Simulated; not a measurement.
# SrMn2P2 (P-3m1): band structure with PBE

Aim: the band structure of SrMn2P2 with PBE.

Program: an electronic-structure code. These are calculated values, not measurements. Logs are shortened: lines on timing, memory, paths and dates and some standing lists are left out, and cuts for length are marked.

**Experimental background.**

From “First-order transitions at the Neel temperatures of trigonal SrMn2P2 and CaMn2P2 single crystals containing corrugated-honeycomb Mn sublattices”, 2021, arxiv:2105.02394, for a bulk crystal of SrMn2P2: band gap 0.124 ± 0.003 eV (from transport).

The results are compared with them further down.

## 1. The structure

Symmetry: P-3m1, No. 164, trigonal system. The conventional cell has a = 3.852 Å, b = 3.852 Å, c = 7.126 Å, α = 90.00°, β = 90.00°, γ = 120.00°. Sr (site symmetry -3m) is surrounded by 6 P at 3.06 Å. Mn (site symmetry 3m) is surrounded by 4 P at 2.27 to 2.32 Å. P (site symmetry 3m) has 4 Mn at 2.27 to 2.32 Å as nearest neighbours.

The cell is a database's computed one.

## 2. Band structure, PBE, collinear spin, ferromagnetic start

Input file input.yaml:

```yaml
crystal:
  lattice:
    - [3.8517263772, 0.0, 0.0]
    - [-1.9258631886, 3.3356928911, 0.0]
    - [0.0, 0.0, 7.125747]
  atoms:
    - { symbol: Sr, position: [0.0, 0.0, 0.0] }
    - { symbol: Mn, position: [0.3333333333, 0.6666666667, 0.612226], spin: 4.0 }
    - { symbol: Mn, position: [0.6666666667, 0.3333333333, 0.387774], spin: 4.0 }
    - { symbol: P, position: [0.3333333333, 0.6666666667, 0.294059] }
    - { symbol: P, position: [0.6666666667, 0.3333333333, 0.705941] }
hamiltonian:
  xc: pbe
  pseudopotentials: { kind: paw, core: large }
magnetization:
  spin_polarized: true
kpoints:
  mp_grid: { grid: [8, 8, 4] }
  band_path:
    path:
      - [[0.0, 0.0, 0.0], [0.5, 0.0, 0.0], [0.3333333333, 0.3333333333, 0.0], [0.0, 0.0, 0.0], [0.0, 0.0, 0.5], [0.5, 0.0, 0.5], [0.3333333333, 0.3333333333, 0.5], [0.0, 0.0, 0.5]]
      - [[0.5, 0.0, 0.5], [0.5, 0.0, 0.0]]
      - [[0.3333333333, 0.3333333333, 0.0], [0.3333333333, 0.3333333333, 0.5]]
    npoints: 14
scf:
  occupations: { method: fermi_dirac, width: 0.05 }
  n_extra_bands: 12
output:
  forces: true
  stress: true
  eigenvalues: true
  fatbands: false
```

Potentials or basis: built-in PAW.

Started as:

```
$ dft run input.yaml --threads 2 --pin off --max-ram 5120MiB --backend cpu --events-out ev --progress --plain --runs-dir out
```

What it wrote:

```text
Warning: of Sr, Mn the run reads no dataset of the core that `hamiltonian.pseudopotentials.core` asks for: this build lists none beside the file that it uses, or the input names that file
Warning: RAYON_NUM_THREADS=2 ignored (pool sized by the plan → 2); use --threads N
scf.n_extra_bands = 12 over 25 filled bands (N_el = 50.0): the run solves 37 bands
Engine: dft, aarch64-unknown-linux-gnu
Pseudopotentials: kind: paw
Pseudopotential: Sr, paw, valence charge 10, recommended cutoff 420 eV (normal), Sr.paw
Pseudopotential: Mn, paw, valence charge 15, recommended cutoff 420 eV (normal), Mn.paw
Pseudopotential: P, paw, valence charge 5, recommended cutoff 420 eV (normal), P.paw
Functional definition: PBE
  parameter kappa = 0.804
  parameter beta = 0.06672455060314922
  exchange = pbe_x(kappa = kappa, mu = beta*pi^2/3)
  correlation = pbe_c(beta = beta)
Crystal: 5 atoms, lattice volume = 91.553 Å³
Basis set: ecut = 420 eV, 1811 PW (Γ), exchange–correlation on 54×54×96 points (8 copies of the dense FFT grid, shifted against one another)
Bands: 37, of which v1, the nominal top of the filled ones, is band 25 counted from 1 (24 counted from 0)
Symmetry: 12 space group operations
Space group: P-3m1 (ITA 164), of the structure as read, at distance tolerance 4.5e-5 Å
Magnetic group: BNS 164.85 (UNI 1315), of the structure as read, at distance tolerance 4.5e-5 Å
k-points: 35 of 256
Non-local potential: Sr, projectors of the file, l = 0: 3, l = 1: 2, l = 2: 2
Non-local potential: Mn, projectors of the file, l = 0: 3, l = 1: 2, l = 2: 3, l = 3: 1
Non-local potential: P, projectors of the file, l = 0: 2, l = 1: 2, l = 2: 2
PAW form: soft (Blöchl's): semilocal exchange-correlation on the pseudo side does not see the compensation charge
PAW one-centre angular grid: Sr, 110 points (default); XC on 64 Gauss nodes
PAW one-centre angular grid: Mn, 590 points (default); XC on 64 Gauss nodes
PAW one-centre angular grid: P, 110 points (default); XC on 64 Gauss nodes
Initial density: superposition of atomic densities (chi_scale 0.1, normalization cell, long waves kept (reshape's long-wave potential 0.15 eV rms))
Starting moments: Σ|m| = 8 μB on 2 of 5 sites
Initial wavefunctions: pseudopotential atomic-orbital guess
Functional: x = pbe(κ = 0.804, μ = 0.2195149727645171), c = pbe(β = 0.06672455060314922)
SCF iter   1: F=—  HF=-12858.516743 eV  |F-HF|=—  |Δ(HF+E_count)|=         —  Δρ=1.21e-1 (↑1.21e-1 ↓6.06e-2)  dr2=1.10e1  dr2_m=6.57e0  M=4.074 μB ∫|m|=4.708 μB  β_m=0.30  ethr=3.10e-3  ⟨swp⟩=9.3  Hψ=14439  notcnv=0  defer=3
Mixer restart at iter 1: flushing history
preconditioner: auto → Kerker (q_TF=auto, 2.467 Å⁻¹)  [metal: Δε(μ)=0.004 eV  Ē_g=9.945 eV  σ=0.050 eV  W_gap=0.02  n_scr=22 (ndim 8)  ℏωp=22.0 eV  f_vac=0.000  D(μ)=3.67/eV (n_scr^D=36)]
spin=Collinear: Kerker preconditioning applied to the charge; magnetization (m = ρ↑ − ρ↓) channel mixes plain (no charge-response kernel on spin).
[... 11 lines left out ...]
SCF iter  12: F=—  HF=-12856.473129 eV  |F-HF|=—  |Δ(HF+E_count)|=   9.58e-8  Δρ=7.51e-6 (↑7.51e-6 ↓2.44e-6)  dr2=1.14e-7  dr2_m=7.05e-9  M=4.193 μB ∫|m|=4.749 μB  β_m=0.93  ethr=2.21e-9  ⟨swp⟩=1.3  Hψ=2614  notcnv=0  defer=277
SCF iter  13: F=-12856.473129 eV  HF=-12856.473129 eV  |F-HF|=3.69e-10  |Δ(HF+E_count)|=   1.73e-8  Δρ=6.28e-7 (↑5.21e-7 ↓6.28e-7)  dr2=1.24e-9  dr2_m=1.39e-11  M=4.193 μB ∫|m|=4.749 μB  ethr=2.00e-10  ⟨swp⟩=12.0  Hψ=13405  notcnv=0
SCF 1 converged in 13 iterations: F = -12856.473129 eV  dr2 = 1.24e-9
NSCF: frozen V_eff on 129 k-points
SCF converged after 13 iterations
Magnetization: 4.1928 μB (27.0964 up, 22.9036 down)
Absolute magnetization: 4.7499 μB (∫|ρ↑−ρ↓|, with the PAW one-centre terms)
Spin contamination: 0.1512 ħ² per cell (⟨S²⟩ above its minimum at these occupations)
Per-site moments (μB) at R_I (Å): [(0.003789912608208172, 1.2603832548045872), (1.9976672966059086, 0.9352107376214625), (1.9976672966059088, 0.9352107376214625), (-0.08590122896289817, 0.9352107376214625), (-0.08590122896289844, 0.9352107376214625)]
Free energy (F): -12856.473129 eV
Harris-Foulkes:  -12856.473129 eV  (|F-HF|=3.69e-10)
Internal energy: -12856.444575 eV  (E = F + TS)
E sigma→0 (E₀):  -12856.458852 eV
Entropy (-TS):   -0.028554 eV (-5.711 meV/atom)
Fermi energy:    10.949263 eV
--- Per-component energies (eV) ---
  E_band       = -611.373656
  E_kinetic    = 1004.310249
  E_local      = -6413.830581  (includes V_loc(G=0)·N_el)
  E_nonlocal   = 752.645681
  E_hartree    = 2639.743026
  E_xc         = -527.096173
  E_vxc        = -579.225380  (∫ρ·V_xc dr)
  E_paw        = -6434.323096  (= ΣΔE_a)
  E_vpaw       = -654.761170  (= ΣTr[D̂ρ^β])
  E_aug_tail   = -0.000014  (compensation charges beyond the density's cutoff)
  E_ewald      = -3877.893667
  E_smearing   = -0.028554  (= −TS)
  E_closure    = 0.000000  (closes the sum)
  Σ components = -12856.473129   (vs F -12856.473129, Δ=0.00e0)
--- Forces (eV/Å), atoms counted from 1 ---
  atom   1  Sr     0.00000000     0.00000000     0.00000000
  atom   2  Mn     0.00000000    -0.00000000    -0.06593272
  atom   3  Mn     0.00000000     0.00000000     0.06593272
  atom   4  P      0.00000000    -0.00000000    -0.00107625
  atom   5  P     -0.00000000     0.00000000     0.00107625
  max |Σ_I F_I| component: 2.31e-18 eV/Å
--- Stress (GPa, compression-positive) ---
       -0.346563       0.000000      -0.000000
        0.000000      -0.346563       0.000000
        0.000000       0.000000      -0.343372
  P = ⅓ Tr σ = -0.3455 GPa (-3.455 kbar)
--- Band table (eV; the first three rows and the last of 70) ---
  k-point 0 ↑: bands = ["-69.1762", "-69.1539", "-38.0236", "-38.0236", "-37.9639", "-37.9639", "-37.8248", "-37.7647", "-23.9779", "-6.1923", "-5.8933", "-5.8933", "-0.8906", "0.5348", "6.0164", "7.0024", "7.0024", "7.0942", "7.2881", "7.2881", "9.0655", "9.0655", "9.5937", "10.1397", "10.1397", "12.3334", "12.3334", "12.3905", "13.1830", "13.5711", "13.5711", "14.5923", "15.0631", "15.0631", "15.4048", "15.4048", "15.4393"]
  k-point 1 ↑: bands = ["-69.1762", "-69.1539", "-38.0236", "-38.0236", "-37.9639", "-37.9639", "-37.8248", "-37.7647", "-23.9779", "-6.1973", "-5.8934", "-5.8934", "-0.7513", "0.3467", "6.0922", "6.9718", "6.9718", "7.1749", "7.3204", "7.3204", "9.0984", "9.0984", "9.5951", "10.1059", "10.1059", "11.6055", "12.4114", "12.4114", "13.2379", "13.2379", "14.0776", "14.8705", "15.1128", "15.1128", "15.2885", "15.8828", "15.8828"]
  k-point 2 ↑: bands = ["-69.1762", "-69.1539", "-38.0236", "-38.0236", "-37.9639", "-37.9639", "-37.8248", "-37.7647", "-23.9779", "-6.2023", "-5.8934", "-5.8934", "-0.5437", "0.0923", "6.1610", "6.9460", "6.9460", "7.2692", "7.3481", "7.3481", "9.1326", "9.1326", "9.6019", "10.0714", "10.0714", "11.1551", "12.5637", "12.5637", "12.8989", "12.8989", "14.5444", "15.0108", "15.0889", "15.0889", "15.5559", "16.6951", "16.6951"]
  k-point 34 ↓: bands = ["-66.8650", "-66.8617", "-35.7749", "-35.7684", "-35.6815", "-35.6267", "-35.6159", "-35.5926", "-23.9302", "-6.3052", "-6.1632", "-6.0247", "0.5673", "0.7931", "6.4192", "6.5331", "7.3834", "7.4113", "8.0994", "8.1838", "9.8676", "10.3207", "10.6700", "10.7651", "11.4205", "11.8946", "11.9838", "12.5403", "12.7750", "13.5100", "14.3830", "15.0065", "16.8864", "17.1631", "17.7108", "18.1359", "18.3374"]
```

It took 24 s on 2 threads of Arm Neoverse V1, shared host; peak memory 0.57 GiB.

What came out:

```yaml
Free_energy: -12856.4731 eV
Pressure: -0.3 GPa
Largest_force: 0.066 eV/Å
Band_gap_on_the_k_mesh: none (metal or under the smearing width)
Net_moment: 4.19 μB per cell
Absolute_moment: 4.75 μB per cell
Site_moments: Sr +0.00; Mn +2.00; P -0.09 μB
```

Forces in eV/Å, atoms in the order of the input:
```
Sr   0.000  0.000  0.000
Mn   0.000  0.000 -0.066
Mn   0.000  0.000  0.066
P    0.000  0.000 -0.001
P    0.000  0.000  0.001
```

Levels at the corners of the path, in eV from the Fermi level:
Spin up:
```csv
point,band 25,band 26,band 27,band 28,band 29,band 30,band 31,band 32
Γ,-0.81,1.38,1.38,1.44,2.23,2.62,2.62,3.64
M,-0.97,-0.87,-0.79,-0.70,0.05,1.45,2.99,4.70
K,-1.46,-0.92,-0.92,-0.13,-0.13,1.36,4.30,4.30
Γ,-0.81,1.38,1.38,1.44,2.23,2.62,2.62,3.64
A,-0.88,0.21,1.61,1.61,1.95,1.95,3.60,4.06
L,-0.97,-0.95,-0.90,-0.51,0.87,1.87,2.00,4.17
H,-1.53,-0.93,-0.93,0.13,0.13,1.05,3.36,3.36
A,-0.88,0.21,1.61,1.61,1.95,1.95,3.60,4.06
L,-0.97,-0.95,-0.90,-0.51,0.87,1.87,2.00,4.17
M,-0.97,-0.87,-0.79,-0.70,0.05,1.45,2.99,4.70
K,-1.46,-0.92,-0.92,-0.13,-0.13,1.36,4.30,4.30
H,-1.53,-0.93,-0.93,0.13,0.13,1.05,3.36,3.36
```
Spin down:
```
point  band 20  band 21  band 22  band 23  band 24  band 25  band 26  band 27
    Γ    -2.85    -0.56    -0.56     0.55     0.92     0.92     1.73     2.58
    M    -2.36    -1.08    -0.78    -0.26     0.35     0.41     0.81     1.03
    K    -2.63    -1.24    -0.66    -0.05    -0.05     0.56     0.84     0.84
    Γ    -2.85    -0.56    -0.56     0.55     0.92     0.92     1.73     2.58
    A    -2.74    -0.42    -0.42     0.76     0.76     0.76     0.95     2.27
    L    -2.57    -0.88    -0.65    -0.38    -0.05     0.71     0.80     1.07
    H    -2.81    -1.11    -0.64    -0.21    -0.21     0.43     1.00     1.00
    A    -2.74    -0.42    -0.42     0.76     0.76     0.76     0.95     2.27
    L    -2.57    -0.88    -0.65    -0.38    -0.05     0.71     0.80     1.07
    M    -2.36    -1.08    -0.78    -0.26     0.35     0.41     0.81     1.03
    K    -2.63    -1.24    -0.66    -0.05    -0.05     0.56     0.84     0.84
    H    -2.81    -1.11    -0.64    -0.21    -0.21     0.43     1.00     1.00
```

Caveat: only a ferromagnetic start was run, and an antiferromagnetic order may lie lower in energy.

## 3. How close it comes

Step 2. A measured gap of SrMn2P2 is 0.124 eV (from transport; “First-order transitions at the Neel temperatures of trigonal SrMn2P2 and CaMn2P2 single crystals containing corrugated-honeycomb Mn sublattices”, 2021, arxiv:2105.02394); the calculated 0.00 eV misses it by -0.12 eV. Spin-orbit coupling on Sr is left out. The value is that of PBE on a finite k mesh, which can miss the band edges, without temperature or zero-point motion. Semilocal functionals fall short of measured gaps as a rule. The run's magnetic order (collinear spin, ferromagnetic start) needn't be the measured crystal's. The cell is a database's relaxed one, not the measured one, which moves gaps too.
